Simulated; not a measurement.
input.yaml

```yaml
crystal:
  lattice:
    - [1.9158954649, -5.3076323132, 0.0]
    - [1.9158954649, 5.3076323132, 0.0]
    - [0.0, 0.0, 3.8199294884]
  atoms:
    - { symbol: Ge, position: [0.8691170098, 0.1308829902, 0.25] }
    - { symbol: Ge, position: [0.1308829902, 0.8691170098, 0.75] }
    - { symbol: S, position: [0.6444952625, 0.3555047375, 0.25] }
    - { symbol: S, position: [0.3555047375, 0.6444952625, 0.75] }
basis:
  ecutwfc: 420
kpoints:
  mp_grid: { grid: [10, 10, 10] }
hamiltonian:
  xc: pbesol
scf:
  occupations: { method: gaussian, width: 0.02 }
output:
  forces: true
  stress: true
  eigenvalues: true
relax:
  adjacent_minimum: "off"
  f_tol: 0.005
  max_steps: 50
  cell: { stress_tol: 0.05 }
```

Command:
```bash
dft run input.yaml --threads 1 --pin off --max-ram 2560MiB --backend cpu --events-out ev --progress --plain --runs-dir out
```

All numbers below come from an electronic-structure code, DFT PBEsol, scalar-relativistic, plane waves, PAW.

Part of what the program printed, abridged:

```
Pseudopotentials: kind: paw
Pseudopotential: Ge, paw, valence charge 14, recommended cutoff 420 eV (normal)
Pseudopotential: S, paw, valence charge 6, recommended cutoff 420 eV (normal)
Functional definition: PBEsol
Crystal: 4 atoms, lattice volume = 77.689 Å³
Basis set: ecut = 420 eV, 1535 PW (Γ), exchange–correlation on 80×80×54 points (8 copies of the dense FFT grid, shifted against one another)
Bands: 24, of which v1, the nominal top of the filled ones, is band 20 counted from 1 (19 counted from 0)
Symmetry: 8 space group operations
Space group: Cmcm (ITA 63), of the structure as read, at distance tolerance 4.3e-5 Å
k-points: 186 of 1000
Initial density: superposition of atomic densities (neutral atoms: chi_scale 0, normalization atom), corrected by the library's trained network
Initial wavefunctions: pseudopotential atomic-orbital guess
Functional: x = pbesol(κ = 0.804, μ = 0.12345679), c = pbesol(β = 0.046)
SCF iter   1: F=—  HF=-10277.884548 eV  |F-HF|=—  |Δ(HF+E_count)|=         —  Δρ=4.21e-3  dr2=2.03e-2  ethr=1.77e-3  ⟨swp⟩=6.1  Hψ=20078  notcnv=0
SCF iter   2: F=—  HF=-10277.878040 eV  |F-HF|=—  |Δ(HF+E_count)|=   6.51e-3  Δρ=1.70e-3  dr2=2.56e-3  ethr=5.08e-5  ⟨swp⟩=2.2  Hψ=7750  notcnv=0
SCF iter   3: F=—  HF=-10277.877698 eV  |F-HF|=—  |Δ(HF+E_count)|=   3.43e-4  Δρ=5.24e-4  dr2=1.95e-4  ethr=6.40e-6  ⟨swp⟩=2.1  Hψ=8482  notcnv=0
SCF iter   4: F=—  HF=-10277.877708 eV  |F-HF|=—  |Δ(HF+E_count)|=   1.06e-5  Δρ=2.15e-4  dr2=3.61e-5  ethr=4.88e-7  ⟨swp⟩=2.3  Hψ=7878  notcnv=0
SCF iter   5: F=—  HF=-10277.877690 eV  |F-HF|=—  |Δ(HF+E_count)|=   1.85e-5  Δρ=4.89e-5  dr2=1.68e-6  ethr=9.02e-8  ⟨swp⟩=2.0  Hψ=8184  notcnv=0
SCF iter   6: F=—  HF=-10277.877691 eV  |F-HF|=—  |Δ(HF+E_count)|=   9.33e-7  Δρ=1.33e-5  dr2=1.05e-7  ethr=4.19e-9  ⟨swp⟩=2.0  Hψ=6033  notcnv=0
SCF iter   7: F=-10277.877691 eV  HF=-10277.877691 eV  |F-HF|=2.86e-10  |Δ(HF+E_count)|=   7.47e-8  Δρ=2.76e-6  dr2=3.87e-9  ethr=2.50e-10  ⟨swp⟩=4.0  Hψ=14464  notcnv=0
SCF 1 converged in 7 iterations: F = -10277.877691 eV  dr2 = 3.87e-9
relax step   1: F+E_penalty+E_count = -10277.87769062 eV  Δ(F+E_penalty+E_count) = +0.000e0 eV  max|allowed force component| = 6.757e-2 eV/Å  Δτ_max = 0.0000 Å  P = -1.063 GPa  Ω = 77.689 Å³  (7 SCF iters, dr2 threshold 1.00e-7 eV, accepted)
Crystal: 4 atoms, lattice volume = 75.854 Å³
Basis set: ecut = 420 eV, 1467 PW (Γ), exchange–correlation on 80×80×54 points (8 copies of the dense FFT grid, shifted against one another)
Initial density: handed on by an earlier stage of this run
Initial wavefunctions: those handed on with the density
SCF iter   1: F=—  HF=-10277.881770 eV  |F-HF|=—  |Δ(HF+E_count)|=         —  Δρ=7.37e-4  dr2=6.56e-4  ethr=1.82e-6  ⟨swp⟩=2.0  Hψ=23870  notcnv=0
SCF iter   2: F=—  HF=-10277.881650 eV  |F-HF|=—  |Δ(HF+E_count)|=   1.19e-4  Δρ=3.85e-4  dr2=1.26e-4  ethr=1.64e-6  ⟨swp⟩=2.0  Hψ=5400  notcnv=0
SCF iter   3: F=—  HF=-10277.881633 eV  |F-HF|=—  |Δ(HF+E_count)|=   1.73e-5  Δρ=1.12e-4  dr2=1.13e-5  ethr=3.15e-7  ⟨swp⟩=2.6  Hψ=6552  notcnv=0
SCF iter   4: F=—  HF=-10277.881632 eV  |F-HF|=—  |Δ(HF+E_count)|=   1.26e-6  Δρ=3.42e-5  dr2=7.28e-7  ethr=2.81e-8  ⟨swp⟩=2.0  Hψ=8184  notcnv=0
SCF iter   5: F=-10277.881631 eV  HF=-10277.881631 eV  |F-HF|=3.29e-8  |Δ(HF+E_count)|=   2.22e-7  Δρ=1.20e-5  dr2=7.77e-8  ethr=1.00e-9  ⟨swp⟩=5.0  Hψ=18108  notcnv=0
SCF 2 converged in 5 iterations: F = -10277.881631 eV  dr2 = 7.77e-8
relax step   2: F+E_penalty+E_count = -10277.88163149 eV  Δ(F+E_penalty+E_count) = -3.941e-3 eV  max|allowed force component| = 1.966e-2 eV/Å  Δτ_max = 0.0123 Å  P = +0.216 GPa  Ω = 75.854 Å³  energy of the carried Pulay correction = +2.200e-4 eV  (5 SCF iters, dr2 threshold 4.00e-7 eV, accepted)
Crystal: 4 atoms, lattice volume = 76.366 Å³
Basis set: ecut = 420 eV, 1483 PW (Γ), exchange–correlation on 80×80×54 points (8 copies of the dense FFT grid, shifted against one another)
SCF iter   1: F=—  HF=-10277.882041 eV  |F-HF|=—  |Δ(HF+E_count)|=         —  Δρ=3.37e-4  dr2=8.82e-5  ethr=2.45e-7  ⟨swp⟩=3.0  Hψ=25364  notcnv=0
SCF iter   2: F=—  HF=-10277.882023 eV  |F-HF|=—  |Δ(HF+E_count)|=   1.89e-5  Δρ=1.79e-4  dr2=1.79e-5  ethr=2.21e-7  ⟨swp⟩=2.0  Hψ=5485  notcnv=0
SCF iter   3: F=—  HF=-10277.882018 eV  |F-HF|=—  |Δ(HF+E_count)|=   4.10e-6  Δρ=2.80e-5  dr2=6.31e-7  ethr=4.47e-8  ⟨swp⟩=2.1  Hψ=5857  notcnv=0
SCF iter   4: F=-10277.882018 eV  HF=-10277.882018 eV  |F-HF|=6.35e-8  |Δ(HF+E_count)|=   1.23e-7  Δρ=8.15e-6  dr2=4.35e-8  ethr=3.90e-10  ⟨swp⟩=5.0  Hψ=18987  notcnv=0
SCF 3 converged in 4 iterations: F = -10277.882018 eV  dr2 = 4.35e-8
relax step   3: F+E_penalty+E_count = -10277.88201827 eV  Δ(F+E_penalty+E_count) = -3.868e-4 eV  max|allowed force component| = 2.068e-3 eV/Å  Δτ_max = 0.0088 Å  P = +0.006 GPa  Ω = 76.366 Å³  energy of the carried Pulay correction = +1.580e-4 eV  (4 SCF iters, dr2 threshold 1.56e-7 eV, accepted)
Crystal: 4 atoms, lattice volume = 76.324 Å³
Basis set: ecut = 420 eV, 1499 PW (Γ), exchange–correlation on 80×80×54 points (8 copies of the dense FFT grid, shifted against one another)
SCF iter   1: F=—  HF=-10277.882060 eV  |F-HF|=—  |Δ(HF+E_count)|=         —  Δρ=1.01e-4  dr2=1.00e-5  ethr=2.67e-8  ⟨swp⟩=2.3  Hψ=23314  notcnv=0
SCF iter   2: F=—  HF=-10277.882057 eV  |F-HF|=—  |Δ(HF+E_count)|=   2.98e-6  Δρ=5.35e-5  dr2=1.97e-6  ethr=2.51e-8  ⟨swp⟩=2.3  Hψ=6597  notcnv=0
SCF iter   3: F=—  HF=-10277.882057 eV  |F-HF|=—  |Δ(HF+E_count)|=   5.60e-7  Δρ=1.51e-5  dr2=1.90e-7  ethr=4.92e-9  ⟨swp⟩=2.2  Hψ=8242  notcnv=0
SCF iter   4: F=-10277.882057 eV  HF=-10277.882057 eV  |F-HF|=2.59e-9  |Δ(HF+E_count)|=   1.04e-7  Δρ=3.54e-6  dr2=1.06e-8  ethr=3.85e-11  ⟨swp⟩=3.0  Hψ=18362  notcnv=0
SCF 4 converged in 4 iterations: F = -10277.882057 eV  dr2 = 1.06e-8
relax step   4: F+E_penalty+E_count = -10277.88205671 eV  Δ(F+E_penalty+E_count) = -3.844e-5 eV  max|allowed force component| = 3.359e-3 eV/Å  Δτ_max = 0.0016 Å  P = -0.020 GPa  Ω = 76.324 Å³  energy of the carried Pulay correction = +1.632e-4 eV  (4 SCF iters, dr2 threshold 1.54e-8 eV, accepted)
Initial wavefunctions: pseudopotential atomic-orbital guess (no wavefunctions were taken with the density)
SCF iter   1: F=—  HF=-10277.881895 eV  |F-HF|=—  |Δ(HF+E_count)|=         —  Δρ=1.04e-5  dr2=2.94e-8  ethr=1.35e-7  ⟨swp⟩=3.0  Hψ=30300  notcnv=0
SCF iter   2: F=—  HF=-10277.881895 eV  |F-HF|=—  |Δ(HF+E_count)|=   8.78e-8  Δρ=7.82e-6  dr2=2.38e-8  ethr=7.35e-11  ⟨swp⟩=2.2  Hψ=8408  notcnv=0
SCF iter   3: F=—  HF=-10277.881895 eV  |F-HF|=—  |Δ(HF+E_count)|=   1.22e-9  Δρ=2.49e-6  dr2=2.57e-9  ethr=5.95e-11  ⟨swp⟩=2.2  Hψ=5320  notcnv=0
SCF iter   4: F=—  HF=-10277.881895 eV  |F-HF|=—  |Δ(HF+E_count)|=   1.08e-9  Δρ=3.46e-7  dr2=6.88e-11  ethr=6.43e-12  ⟨swp⟩=2.3  Hψ=8061  notcnv=0
SCF iter   5: F=-10277.881895 eV  HF=-10277.881895 eV  |F-HF|=3.64e-12  |Δ(HF+E_count)|=  2.18e-11  Δρ=9.03e-8  dr2=6.39e-12  ethr=1.00e-12  ⟨swp⟩=4.0  Hψ=14507  notcnv=0
SCF 5 converged in 5 iterations: F = -10277.881895 eV  dr2 = 6.39e-12
SCF converged after 5 iterations
Free energy (F): -10277.881895 eV
Harris-Foulkes:  -10277.881895 eV  (|F-HF|=3.64e-12)
Internal energy: -10277.881895 eV  (E = F + TS)
E sigma→0 (E₀):  -10277.881895 eV
Fermi energy:    8.789302 eV
--- Per-component energies (eV) ---
  E_band       = -267.254424
  E_kinetic    = 432.572534
  E_local      = -4953.120726  (includes V_loc(G=0)·N_el)
  E_nonlocal   = 888.636820
  E_hartree    = 2142.724598
  E_xc         = -342.247027
  E_vxc        = -303.908598  (∫ρ·V_xc dr)
  E_paw        = -5115.997338  (= ΣΔE_a)
  E_vpaw       = -616.884298  (= ΣTr[D̂ρ^β])
  E_aug_tail   = 0.000653  (compensation charges beyond the density's cutoff)
  E_ewald      = -3332.411180
  E_core_change = 1.959771  (= ΣΔE_core)
  E_smearing   =  0.000000  (= −TS)
--- Forces (eV/Å), atoms counted from 1 ---
  atom   1  Ge     0.00000000     0.00269309     0.00000000
  atom   2  Ge     0.00000000    -0.00269309     0.00000000
  atom   3  S      0.00000000    -0.00332094     0.00000000
  atom   4  S      0.00000000     0.00332094     0.00000000
--- Stress (GPa, compression-positive) ---
       -0.012373       0.000000       0.000000
        0.000000      -0.031296       0.000000
        0.000000       0.000000      -0.013275
  P = ⅓ Tr σ = -0.0190 GPa (-0.190 kbar)
--- Band table (eV; the first three rows and the last of 186) ---
  k-point 0: bands = ["-16.0335", "-16.0308", "-16.0289", "-16.0268", "-15.9967", "-15.9920", "-15.9819", "-15.9803", "-15.9766", "-15.9641", "-6.4058", "-3.7491", "1.5323", "2.3833", "3.6052", "4.3555", "4.7373", "5.8840", "6.6663", "7.9729", "12.0069", "13.1311", "13.2656", "13.7881"]
  k-point 1: bands = ["-16.0327", "-16.0303", "-16.0294", "-16.0274", "-15.9964", "-15.9911", "-15.9819", "-15.9801", "-15.9765", "-15.9650", "-6.3275", "-3.7412", "1.2234", "2.4679", "3.3142", "4.5905", "4.8239", "5.9573", "6.8278", "7.8651", "12.1974", "12.6073", "13.0515", "13.5406"]
  k-point 2: bands = ["-16.0307", "-16.0307", "-16.0290", "-16.0290", "-15.9955", "-15.9888", "-15.9821", "-15.9795", "-15.9765", "-15.9673", "-6.0966", "-3.7515", "0.6194", "2.6091", "2.7297", "5.0135", "5.0779", "6.1612", "7.2144", "7.5751", "11.5632", "11.9393", "12.1273", "12.8273"]
  k-point 185: bands = ["-16.0326", "-16.0326", "-16.0256", "-16.0256", "-15.9925", "-15.9925", "-15.9780", "-15.9780", "-15.9728", "-15.9728", "-4.5488", "-4.5488", "-0.5224", "-0.5224", "6.2415", "6.2415", "6.5010", "6.5010", "7.6500", "7.6500", "10.6278", "10.6278", "10.6379", "10.6379"]
--- Relaxed structure (4 steps of the walk, 4 accepted, 1 SCFs on fresh bases) ---
  F+E_penalty+E_count = -10277.88189472 eV   max|allowed force component| = 3.321e-3 eV/Å   (the final SCF, on the basis selected at the relaxed cell)
  cell:  # Å, volume = 76.3236 Å³
    - [1.90584647, -5.27500494, 0.0]
    - [1.90584647, 5.27500494, 0.0]
    - [0.0, 0.0, 3.79592950]
  atoms:
    - { symbol: Ge, position: [0.86946060, 0.13053939, 0.25000000] }
    - { symbol: Ge, position: [0.13053939, 0.86946060, 0.75000000] }
    - { symbol: S, position: [0.64403815, 0.35596184, 0.25000000] }
    - { symbol: S, position: [0.35596184, 0.64403815, 0.75000000] }
```

The relaxation met its thresholds.

The run took 110 s on 1 thread of AMD EPYC (Zen 3), with other jobs on the host, peak memory 0.59 GiB.

The cell holds layers, and where no dispersion correction was added their binding is poorly described.